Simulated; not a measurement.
# MgTl: what the functional changes

How much do pressure and electronic structure of MgTl hang on the functional? The cell is held and solved under LDA, PBEsol, r²SCAN. Some runs scale the volume too.

Program: an electronic-structure code. Level of theory: DFT, scalar-relativistic, functionals as named in each step. These are calculated values, not measurements.

## Step 1: The structure to begin with

It takes space group Pm-3m (No. 221, cubic). Conventional cell: a = 3.635 Å, b = 3.635 Å, c = 3.635 Å, α = 90.00°, β = 90.00°, γ = 90.00°. Mg (site symmetry m-3m) has 8 Tl at 3.15 Å as nearest neighbours. Tl (site symmetry m-3m) has 8 Mg at 3.15 Å as nearest neighbours.

Structure file:

```xyz
2
Lattice="3.6350 0.0000 0.0000 0.0000 3.6350 0.0000 0.0000 0.0000 3.6350" Properties=species:S:1:pos:R:3 pbc="T T T"
Mg    0.0000    0.0000    0.0000
Tl    1.8175    1.8175    1.8175
```

Atoms are numbered in the order of the input: Mg1, Tl2.

## Step 2: LDA, LAPW

input.yaml reads:

```yaml
crystal:
  lattice:
    - [3.635, 0.0, 0.0]
    - [0.0, 3.635, 0.0]
    - [0.0, 0.0, 3.635]
  atoms:
    - { symbol: Mg, position: [0.0, 0.0, 0.0] }
    - { symbol: Tl, position: [0.5, 0.5, 0.5] }
kpoints:
  mp_grid: { grid: [10, 10, 10] }
  band_path:
    path:
      - [0.0, 0.0, 0.0]
      - [0.0, 0.5, 0.0]
      - [0.5, 0.5, 0.0]
      - [0.0, 0.0, 0.0]
      - [0.5, 0.5, 0.5]
      - [0.0, 0.5, 0.0]
      - [0.5, 0.5, 0.5]
      - [0.5, 0.5, 0.0]
    npoints: 5
scf:
  occupations: { method: fermi_dirac, width: 0.08 }
hamiltonian:
  xc: lda
  pseudopotentials: { kind: all_electron, lapw: { basis_error: 0.001 } }
output:
  forces: true
  stress: true
  eigenvalues: true
```

Output, cut to the lines that bear on the results:

```text
LAPW: plane waves up to 6.408 Å⁻¹, error target 1.0e-3 eV per atom; small_component_spin mean_spin; Mg in spheres of 1.398 Å, 10 of its electrons in bands, Dirac shells []; Tl in spheres of 1.750 Å, 35 of its electrons in bands, Dirac shells []
[...]
Pseudopotentials: kind: all_electron
Pseudopotential: Mg, LAPW, valence charge 10, Koelling and Harmon's equation, gaussian nucleus
Pseudopotential: Tl, LAPW, valence charge 35, Koelling and Harmon's equation, gaussian nucleus
Functional definition: SPW92
[...]
Crystal: 2 atoms, lattice volume = 48.030 Å³
Basis set: ecut = 156.4265356179015 eV, 203 PW (Γ), exchange–correlation at level 2
Bands: 27, of which v1, the nominal top of the filled ones, is band 23 counted from 1 (22 counted from 0)
Symmetry: 48 space group operations
Space group: Pm-3m (ITA 221), of the structure as read, at distance tolerance 3.6e-5 Å
k-points: 56 of 1000
[...]
SCF iter   1: F=—  HF=-555908.449453 eV  |F-HF|=—  |Δ(HF+E_count)|=         —  Δρ=1.18e-2  dr2=1.43e-1  ethr=3.18e-4  ⟨swp⟩=2.9  Hψ=9767  notcnv=0
[...]
SCF iter  10: F=-555908.343378 eV  HF=-555908.343378 eV  |F-HF|=6.98e-10  |Δ(HF+E_count)|=   1.42e-7  Δρ=3.84e-6  dr2=6.33e-9  ethr=1.25e-10  ⟨swp⟩=2.0  Hψ=4495  notcnv=0
[...]
NSCF: frozen V_eff on 36 k-points
SCF converged after 10 iterations
Free energy (F): -555908.343378 eV
[...]
E sigma→0 (E₀):  -555908.335422 eV
Entropy (-TS):   -0.015912 eV (-7.956 meV/atom)
Fermi energy:    11.988487 eV
[...]
--- Forces (eV/Å), atoms counted from 1 ---
  atom   1  Mg    -0.00000000     0.00000000    -0.00000000
  atom   2  Tl     0.00000000    -0.00000000     0.00000000
[...]
--- Stress (GPa, compression-positive) ---
       -2.211212       0.000000       0.000000
        0.000000      -2.211212       0.000000
        0.000000       0.000000      -2.211212
  P = ⅓ Tr σ = -2.2112 GPa (-22.112 kbar)
--- Band table (eV; the first three rows and the last of 56) ---
  k-point 0: bands = ["-114.8850", "-98.2902", "-98.2871", "-98.2871", "-98.2871", "-98.2846", "-98.2846", "-98.2846", "-63.9365", "-59.9671", "-59.9671", "-59.9671", "-31.3530", "-31.3530", "-31.3530", "0.2605", "0.2605", "0.6147", "0.6147", "0.6147", "2.3860", "14.3986", "14.3986", [...]
[...]
```

Run time: 10 s. Hardware: 1 thread, shared host.

Result: pressure -2.21 GPa; no gap.

## Step 3: LDA, PAW

input.yaml: that of step 2 with these lines changed.

```diff
@@ -25,3 +25,3 @@
   xc: lda
-  pseudopotentials: { kind: all_electron, lapw: { basis_error: 0.001 } }
+  pseudopotentials: { kind: paw }
 output:
@@ -30 +30,2 @@
   eigenvalues: true
+  efg: { contact_densities: true }
```

Output, cut to the lines that bear on the results:

```text
Tl: output.efg is read without spin–orbit coupling, which moves field gradients at and beside such atoms by some per cent and up to a factor of two; PAW files take it under magnetization.noncollinear and magnetization.spin_orbit
[...]
Pseudopotentials: kind: paw
Pseudopotential: Mg, paw, valence charge 10, recommended cutoff 420 eV (normal)
Pseudopotential: Tl, paw, valence charge 13, recommended cutoff 420 eV (normal)
[... 1 set-up line as earlier in the session ...]
[...]
Crystal: 2 atoms, lattice volume = 48.030 Å³
Basis set: ecut = 420 eV, 925 PW (Γ)
Bands: 16, of which v1, the nominal top of the filled ones, is band 12 counted from 1 (11 counted from 0)
[... 2 set-up lines as earlier in the session ...]
k-points: 56 of 1000
[...]
  atom   1  Mg    -0.00000000    -0.00000000    -0.00000000
  atom   2  Tl     0.00000000     0.00000000     0.00000000
[...]
--- Stress (GPa, compression-positive) ---
       -2.226318      -0.000000       0.000000
       -0.000000      -2.226318       0.000000
        0.000000       0.000000      -2.226318
  P = ⅓ Tr σ = -2.2263 GPa (-22.263 kbar)
--- PAW observables at the nuclei: V_zz in 10²¹ V/m², potentials from the cell's mean, atoms counted from 1 ---
  atom   1  Mg V_zz =    -0.000000   η = 0.0000   by run symmetry: forbidden
            electrostatic potential = -1103.915360 V   contact ρ = 7717.545671 e/Å³
  atom   2  Tl V_zz =    -0.000000   η = 0.0000   by run symmetry: forbidden
            electrostatic potential = -17132.110542 V   contact ρ = 15225217.797656 e/Å³
--- Band table (eV; the first three rows and the last of 56) ---
  k-point 0: bands = ["-66.9384", "-34.3631", "-34.3631", "-34.3631", "-2.7363", "-2.7363", "-2.3828", "-2.3828", "-2.3828", "-0.6080", "11.4051", "11.4051", "11.4051", "12.3057", "14.3681", "14.3681"]
[...]
```

It took 3.8 s on 1 thread, shared host.

Read from it: pressure -2.23 GPa; no gap.

## Step 4: PBEsol, LAPW

input.yaml: that of step 3 with these lines changed.

```diff
@@ -24,4 +24,4 @@
 hamiltonian:
-  xc: lda
-  pseudopotentials: { kind: paw }
+  xc: pbesol
+  pseudopotentials: { kind: all_electron, lapw: { basis_error: 0.001 } }
 output:
@@ -30,2 +30 @@
   eigenvalues: true
-  efg: { contact_densities: true }
```

Output, cut to the lines that bear on the results:

```text
LAPW: plane waves up to 6.401 Å⁻¹, error target 1.0e-3 eV per atom; small_component_spin mean_spin; Mg in spheres of 1.397 Å, 10 of its electrons in bands, Dirac shells []; Tl in spheres of 1.751 Å, 35 of its electrons in bands, Dirac shells []
[...]
[... 3 set-up lines as earlier in the session ...]
Functional definition: PBEsol
[...]
Crystal: 2 atoms, lattice volume = 48.030 Å³
Basis set: ecut = 156.12132748292407 eV, 203 PW (Γ), exchange–correlation at level 2
Bands: 27, of which v1, the nominal top of the filled ones, is band 23 counted from 1 (22 counted from 0)
[... 2 set-up lines as earlier in the session ...]
k-points: 56 of 1000
[...]
SCF iter   1: F=—  HF=-556067.699342 eV  |F-HF|=—  |Δ(HF+E_count)|=         —  Δρ=1.11e-2  dr2=1.18e-1  ethr=2.62e-4  ⟨swp⟩=2.9  Hψ=9795  notcnv=0
[...]
SCF iter  10: F=-556067.609616 eV  HF=-556067.609616 eV  |F-HF|=5.82e-10  |Δ(HF+E_count)|=   1.07e-7  Δρ=3.16e-6  dr2=4.82e-9  ethr=3.81e-10  ⟨swp⟩=2.0  Hψ=4481  notcnv=0
[...]
NSCF: frozen V_eff on 36 k-points
SCF converged after 10 iterations
Free energy (F): -556067.609616 eV
[...]
E sigma→0 (E₀):  -556067.601818 eV
Entropy (-TS):   -0.015597 eV (-7.798 meV/atom)
Fermi energy:    12.162660 eV
[...]
--- Forces (eV/Å), atoms counted from 1 ---
  atom   1  Mg    -0.00000000     0.00000000     0.00000000
  atom   2  Tl     0.00000000    -0.00000000     0.00000000
[...]
--- Stress (GPa, compression-positive) ---
       -0.497644       0.000000       0.000000
        0.000000      -0.497644       0.000000
        0.000000       0.000000      -0.497644
  P = ⅓ Tr σ = -0.4976 GPa (-4.976 kbar)
--- Band table (eV; the first three rows and the last of 56) ---
[... band rows left out ...]
[...]
```

It took 10 s on 1 thread, shared host.

This run gives: pressure -0.50 GPa; no gap.

## Step 5: PBEsol, PAW

input.yaml: that of step 4 with these lines changed.

```diff
@@ -25,3 +25,3 @@
   xc: pbesol
-  pseudopotentials: { kind: all_electron, lapw: { basis_error: 0.001 } }
+  pseudopotentials: { kind: paw }
 output:
@@ -30 +30,2 @@
   eigenvalues: true
+  efg: { contact_densities: true }
```

Output, cut to the lines that bear on the results:

```text
Tl: output.efg is read without spin–orbit coupling, which moves field gradients at and beside such atoms by some per cent and up to a factor of two; PAW files take it under magnetization.noncollinear and magnetization.spin_orbit
[...]
[... 4 set-up lines as earlier in the session ...]
[...]
Crystal: 2 atoms, lattice volume = 48.030 Å³
Basis set: ecut = 420 eV, 925 PW (Γ), exchange–correlation on 50×50×50 points (8 copies of the dense FFT grid, shifted against one another)
Bands: 16, of which v1, the nominal top of the filled ones, is band 12 counted from 1 (11 counted from 0)
[... 2 set-up lines as earlier in the session ...]
k-points: 56 of 1000
[...]
  atom   1  Mg    -0.00000000     0.00000000     0.00000000
  atom   2  Tl     0.00000000     0.00000000     0.00000000
[...]
--- Stress (GPa, compression-positive) ---
       -0.491861       0.000000       0.000000
       -0.000000      -0.491861       0.000000
        0.000000       0.000000      -0.491861
  P = ⅓ Tr σ = -0.4919 GPa (-4.919 kbar)
--- PAW observables at the nuclei: V_zz in 10²¹ V/m², potentials from the cell's mean, atoms counted from 1 ---
  atom   1  Mg V_zz =    -0.000000   η = 0.0000   by run symmetry: forbidden
            electrostatic potential = -1104.408765 V   contact ρ = 7765.608383 e/Å³
  atom   2  Tl V_zz =    -0.000000   η = 0.0000   by run symmetry: forbidden
            electrostatic potential = -17132.190246 V   contact ρ = 15264487.041463 e/Å³
--- Band table (eV; the first three rows and the last of 56) ---
  k-point 0: bands = ["-67.0924", "-34.0324", "-34.0324", "-34.0324", "-2.5716", "-2.5716", "-2.2176", "-2.2176", "-2.2176", "-0.4118", "11.6077", "11.6077", "11.6077", "12.6181", "14.4490", "14.4490"]
[...]
```

Run time: 3.8 s. Hardware: 1 thread, shared host.

Result: pressure -0.49 GPa; no gap.

## Step 6: PBEsol, LAPW, volume × 0.96

input.yaml reads:

```yaml
crystal:
  lattice:
    - [3.5858723561, 0.0, 0.0]
    - [0.0, 3.5858723561, 0.0]
    - [0.0, 0.0, 3.5858723561]
  atoms:
    - { symbol: Mg, position: [0.0, 0.0, 0.0] }
    - { symbol: Tl, position: [0.5, 0.5, 0.5] }
kpoints:
  mp_grid: { grid: [10, 10, 10] }
scf:
  occupations: { method: fermi_dirac, width: 0.08 }
hamiltonian:
  xc: pbesol
  pseudopotentials: { kind: all_electron, lapw: { basis_error: 0.001 } }
output:
  forces: true
  stress: true
  eigenvalues: true
```

Output, cut to the lines that bear on the results:

```text
LAPW: plane waves up to 6.517 Å⁻¹, error target 1.0e-3 eV per atom; small_component_spin mean_spin; Mg in spheres of 1.379 Å, 10 of its electrons in bands, Dirac shells []; Tl in spheres of 1.726 Å, 35 of its electrons in bands, Dirac shells []
[...]
[... 4 set-up lines as earlier in the session ...]
[...]
Crystal: 2 atoms, lattice volume = 46.109 Å³
Basis set: ecut = 161.80955154631465 eV, 203 PW (Γ), exchange–correlation at level 2
Bands: 27, of which v1, the nominal top of the filled ones, is band 23 counted from 1 (22 counted from 0)
[... 2 set-up lines as earlier in the session ...]
k-points: 56 of 1000
[...]
the search or the solves at the SCF's close seem to have found levels that the self-consistency loop had missed (the run counts 1). By its estimate they hold under 1e-12 electrons; where the run keeps them, the occupations were computed again with them
SCF converged after 10 iterations
Free energy (F): -556067.605922 eV
[...]
E sigma→0 (E₀):  -556067.598530 eV
Entropy (-TS):   -0.014783 eV (-7.391 meV/atom)
Fermi energy:    12.814966 eV
[...]
--- Forces (eV/Å), atoms counted from 1 ---
  atom   1  Mg    -0.00000000     0.00000000     0.00000000
  atom   2  Tl     0.00000000    -0.00000000    -0.00000000
[...]
--- Stress (GPa, compression-positive) ---
        1.181841       0.000000       0.000000
        0.000000       1.181841       0.000000
        0.000000       0.000000       1.181841
  P = ⅓ Tr σ = 1.1818 GPa (11.818 kbar)
--- Band table (eV; the first three rows and the last of 56) ---
[... band rows left out ...]
[...]
```

Wall time 8.9 s (1 thread, shared host).

This run gives: pressure 1.18 GPa; no gap.

## Step 7: PBEsol, PAW, volume × 0.96

input.yaml: that of step 6 with these lines changed.

```diff
@@ -14,3 +14,3 @@
   xc: pbesol
-  pseudopotentials: { kind: all_electron, lapw: { basis_error: 0.001 } }
+  pseudopotentials: { kind: paw }
 output:
@@ -19 +19,2 @@
   eigenvalues: true
+  efg: { contact_densities: true }
```

Output, cut to the lines that bear on the results:

```text
Tl: output.efg is read without spin–orbit coupling, which moves field gradients at and beside such atoms by some per cent and up to a factor of two; PAW files take it under magnetization.noncollinear and magnetization.spin_orbit
[...]
[... 4 set-up lines as earlier in the session ...]
[...]
Crystal: 2 atoms, lattice volume = 46.109 Å³
Basis set: ecut = 420 eV, 895 PW (Γ), exchange–correlation on 48×48×48 points (8 copies of the dense FFT grid, shifted against one another)
Bands: 16, of which v1, the nominal top of the filled ones, is band 12 counted from 1 (11 counted from 0)
[... 2 set-up lines as earlier in the session ...]
k-points: 56 of 1000
[...]
  atom   1  Mg    -0.00000000     0.00000000     0.00000000
  atom   2  Tl     0.00000000    -0.00000000     0.00000000
[...]
--- Stress (GPa, compression-positive) ---
        1.188357       0.000000       0.000000
       -0.000000       1.188357       0.000000
        0.000000       0.000000       1.188357
  P = ⅓ Tr σ = 1.1884 GPa (11.884 kbar)
--- PAW observables at the nuclei: V_zz in 10²¹ V/m², potentials from the cell's mean, atoms counted from 1 ---
  atom   1  Mg V_zz =    +0.000000   η = 0.0000   by run symmetry: forbidden
            electrostatic potential = -1105.103824 V   contact ρ = 7765.516574 e/Å³
  atom   2  Tl V_zz =    -0.000000   η = 0.0000   by run symmetry: forbidden
            electrostatic potential = -17132.798077 V   contact ρ = 15264480.813222 e/Å³
--- Band table (eV; the first three rows and the last of 56) ---
  k-point 0: bands = ["-66.5391", "-33.4792", "-33.4792", "-33.4792", "-2.1391", "-2.1391", "-1.7418", "-1.7418", "-1.7418", "-0.1475", "12.1804", "12.1804", "12.1804", "13.4943", "15.0488", "15.0488"]
[...]
```

It took 2.9 s on 1 thread, shared host.

Read from it: pressure 1.19 GPa; no gap.

## Step 8: r²SCAN, LAPW

input.yaml reads:

```yaml
crystal:
  lattice:
    - [3.635, 0.0, 0.0]
    - [0.0, 3.635, 0.0]
    - [0.0, 0.0, 3.635]
  atoms:
    - { symbol: Mg, position: [0.0, 0.0, 0.0] }
    - { symbol: Tl, position: [0.5, 0.5, 0.5] }
kpoints:
  mp_grid: { grid: [10, 10, 10] }
  band_path:
    path:
      - [0.0, 0.0, 0.0]
      - [0.0, 0.5, 0.0]
      - [0.5, 0.5, 0.0]
      - [0.0, 0.0, 0.0]
      - [0.5, 0.5, 0.5]
      - [0.0, 0.5, 0.0]
      - [0.5, 0.5, 0.5]
      - [0.5, 0.5, 0.0]
    npoints: 5
scf:
  occupations: { method: fermi_dirac, width: 0.08 }
hamiltonian:
  xc: r2scan
  pseudopotentials: { kind: all_electron, lapw: { basis_error: 0.001 } }
output:
  forces: true
  stress: true
  eigenvalues: true
```

Output, cut to the lines that bear on the results:

```text
LAPW: plane waves up to 6.399 Å⁻¹, error target 1.0e-3 eV per atom; small_component_spin mean_spin; Mg in spheres of 1.397 Å, 10 of its electrons in bands, Dirac shells []; Tl in spheres of 1.751 Å, 35 of its electrons in bands, Dirac shells []
[...]
[... 3 set-up lines as earlier in the session ...]
Functional definition: r2SCAN
[...]
Crystal: 2 atoms, lattice volume = 48.030 Å³
Basis set: ecut = 156.0264125816073 eV, 203 PW (Γ), exchange–correlation at level 3
Bands: 27, of which v1, the nominal top of the filled ones, is band 23 counted from 1 (22 counted from 0)
[... 2 set-up lines as earlier in the session ...]
k-points: 56 of 1000
[...]
the basis was enlarged: its passes take 68.4 KiB over the memory plan, 1 of 1 planned eigensolver slots
[...]
SCF iter   9: F=-556295.621395 eV  HF=-556295.621395 eV  |F-HF|=2.29e-8  |Δ(HF+E_count)|=   9.53e-7  Δρ=8.00e-6  dr2=2.94e-8  dr2_τ=9.04e-8  ethr=2.88e-9  ⟨swp⟩=3.0  Hψ=4611  notcnv=0
[...]
NSCF: frozen V_eff on 36 k-points
SCF converged after 9 iterations
Free energy (F): -556295.621395 eV
[...]
E sigma→0 (E₀):  -556295.614373 eV
Entropy (-TS):   -0.014044 eV (-7.022 meV/atom)
Fermi energy:    12.260557 eV
[...]
--- Forces (eV/Å), atoms counted from 1 ---
  atom   1  Mg     0.00000000     0.00000000    -0.00000000
  atom   2  Tl     0.00000000    -0.00000000     0.00000000
[...]
--- Stress (GPa, compression-positive) ---
       -0.058349       0.000000       0.000000
        0.000000      -0.058349       0.000000
        0.000000       0.000000      -0.058349
  P = ⅓ Tr σ = -0.0583 GPa (-0.583 kbar)
--- Band table (eV; the first three rows and the last of 56) ---
[...]
```

It took 12 s on 1 thread, shared host.

Result: pressure -0.06 GPa; no gap.

## Step 9: r²SCAN, PAW

input.yaml: that of step 8 with these lines changed.

```diff
@@ -25,3 +25,3 @@
   xc: r2scan
-  pseudopotentials: { kind: all_electron, lapw: { basis_error: 0.001 } }
+  pseudopotentials: { kind: paw }
 output:
@@ -30 +30,2 @@
   eigenvalues: true
+  efg: { contact_densities: true }
```

Output, cut to the lines that bear on the results:

```text
Tl: output.efg is read without spin–orbit coupling, which moves field gradients at and beside such atoms by some per cent and up to a factor of two; PAW files take it under magnetization.noncollinear and magnetization.spin_orbit
[...]
[... 1 set-up line as earlier in the session ...]
Pseudopotential: Mg, paw, valence charge 10, recommended cutoff 500 eV (meta_gga)
Pseudopotential: Tl, paw, valence charge 13, recommended cutoff 500 eV (meta_gga)
[... 1 set-up line as earlier in the session ...]
[...]
Crystal: 2 atoms, lattice volume = 48.030 Å³
Basis set: ecut = 500 eV, 1213 PW (Γ), exchange–correlation on 108×108×108 points (64 copies of the dense FFT grid, shifted against one another)
Bands: 16, of which v1, the nominal top of the filled ones, is band 12 counted from 1 (11 counted from 0)
[... 2 set-up lines as earlier in the session ...]
[...]
  atom   1  Mg    -0.00000000     0.00000000     0.00000000
  atom   2  Tl     0.00000000    -0.00000000    -0.00000000
[...]
--- Stress (GPa, compression-positive) ---
       -0.066397      -0.000000       0.000000
       -0.000000      -0.066397       0.000000
        0.000000       0.000000      -0.066397
  P = ⅓ Tr σ = -0.0664 GPa (-0.664 kbar)
--- PAW observables at the nuclei: V_zz in 10²¹ V/m², potentials from the cell's mean, atoms counted from 1 ---
  atom   1  Mg V_zz =    -0.000000   η = 0.0000   by run symmetry: forbidden
            electrostatic potential = -1105.355147 V   contact ρ = 7784.827119 e/Å³
  atom   2  Tl V_zz =    -0.000000   η = 0.0000   by run symmetry: forbidden
            electrostatic potential = -17133.081251 V   contact ρ = 15277047.455374 e/Å³
--- Band table (eV; the first three rows and the last of 56) ---
  k-point 0: bands = ["-70.5010", "-35.5962", "-35.5962", "-35.5962", "-3.0630", "-3.0630", "-2.6920", "-2.6920", "-2.6920", "-0.8741", "11.8417", "11.8417", "11.8417", "13.3103", "14.7782", "14.7782"]
[...]
```

Wall time 7.3 s (1 thread, shared host).

Read from it: pressure -0.07 GPa; no gap.

## Step 10: Functionals side by side

```
                        run  pressure (GPa)  SCF cycles, all passes
                  LDA, LAPW           -2.21                      10
                   LDA, PAW           -2.23                       6
               PBEsol, LAPW           -0.50                      10
                PBEsol, PAW           -0.49                       6
PBEsol, LAPW, volume × 0.96            1.18                      10
 PBEsol, PAW, volume × 0.96            1.19                       6
               r²SCAN, LAPW           -0.06                       9
                r²SCAN, PAW           -0.07                       6
```

## Step 11: What came out

```
                             quantity      value
                 pressure, LDA (LAPW)  -2.21 GPa
              pressure, PBEsol (LAPW)  -0.50 GPa
              pressure, r²SCAN (LAPW)  -0.06 GPa
pressure, PBEsol, LAPW, volume × 0.96   1.18 GPa
```

LAPW pressures run LDA (-2.2 GPa) < PBEsol (-0.5 GPa) < r²SCAN (-0.1 GPa); a lower pressure means a smaller equilibrium volume. A straight line through the two PBEsol volumes puts zero pressure near 23.73 Å³/atom. Over the pairs set side by side here (LDA, PBEsol, PBEsol, r²SCAN), PAW stays within 0.02 GPa of LAPW. Spin-orbit coupling is left out, though the cell holds Tl; in elements this heavy it can shift bands and gaps by tenths of an eV.
